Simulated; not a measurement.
NiTe (Imgreite): convergence with k mesh

Input of the first run (k mesh 3 × 3 × 2); the others differ in this setting and in those tied to it:

File input.yaml:

```yaml
crystal:
  lattice:
    - [3.957, 0.0, 0.0]
    - [-1.9785, 3.4268625228, 0.0]
    - [0.0, 0.0, 5.354]
  atoms:
    - { symbol: Te, position: [0.6666666667, 0.3333333333, 0.75] }
    - { symbol: Te, position: [0.3333333333, 0.6666666667, 0.25] }
    - { symbol: Ni, position: [0.0, 0.0, 0.5], spin: 1.0 }
    - { symbol: Ni, position: [0.0, 0.0, 0.0], spin: 1.0 }
hamiltonian:
  xc: lda
  pseudopotentials: { kind: paw }
magnetization:
  spin_polarized: true
kpoints:
  mp_grid: { grid: [3, 3, 2] }
scf:
  occupations: { method: methfessel_paxton, width: 0.1 }
output:
  forces: true
  stress: true
  eigenvalues: true
```

Potentials or basis: built-in PAW.

The run is started by

```sh
$ dft run input.yaml --threads 2 --pin off --max-ram 5632MiB --backend cpu --events-out ev --progress --plain --runs-dir out
```

Hardware: 2 threads of Intel(R) Xeon(R) Processor @ 2.50GHz (Skylake/Cascade Lake), on a shared host.

The values tried are 3 × 3 × 2, 4 × 4 × 3, 5 × 5 × 3, 6 × 6 × 4, 7 × 7 × 5, 9 × 9 × 6, 11 × 11 × 7, 13 × 13 × 8, loosest first. From which on does the pressure stay within 0.1 GPa of the tightest run that finished?

From 7 × 7 × 5 on.

| k mesh | energy less the tightest run, at zero smearing (meV/atom) | pressure (GPa) | SCF cycles | CPU time (s) | peak memory (GiB) |
| --- | --- | --- | --- | --- | --- |
| 3 × 3 × 2 | 61.51 | -6.42 | 25 | 13 | 0.37 |
| 4 × 4 × 3 | -3.23 | -5.59 | 16 | 11 | 0.38 |
| 5 × 5 × 3 | -4.26 | -5.77 | 16 | 13 | 0.39 |
| 6 × 6 × 4 | 6.57 | -5.80 | 15 | 21 | 0.44 |
| 7 × 7 × 5 | 2.59 | -5.67 | 14 | 23 | 0.45 |
| 9 × 9 × 6 | -2.35 | -5.76 | 13 | 41 | 0.52 |
| 11 × 11 × 7 | 0.76 | -5.68 | 14 | 56 | 0.57 |
| 13 × 13 × 8 | 0.00 | -5.69 | 13 | 90 | 0.7 |

Against the tightest run, the energy stays within 1 meV/atom from 11 × 11 × 7 on. Meshes of other sizes hit other points, so gaps and Fermi surfaces needn't settle smoothly. The tightest run that finished is the yardstick and may itself not be fully converged.

Caveat, for the tightest run too: the PAW data sets come from PBE, with cores solved anew for the run's functional, which leaves a small shift of forces and pressure; the starting moments weren't kept. Spin-orbit coupling is left out, which matters for the levels of Te.
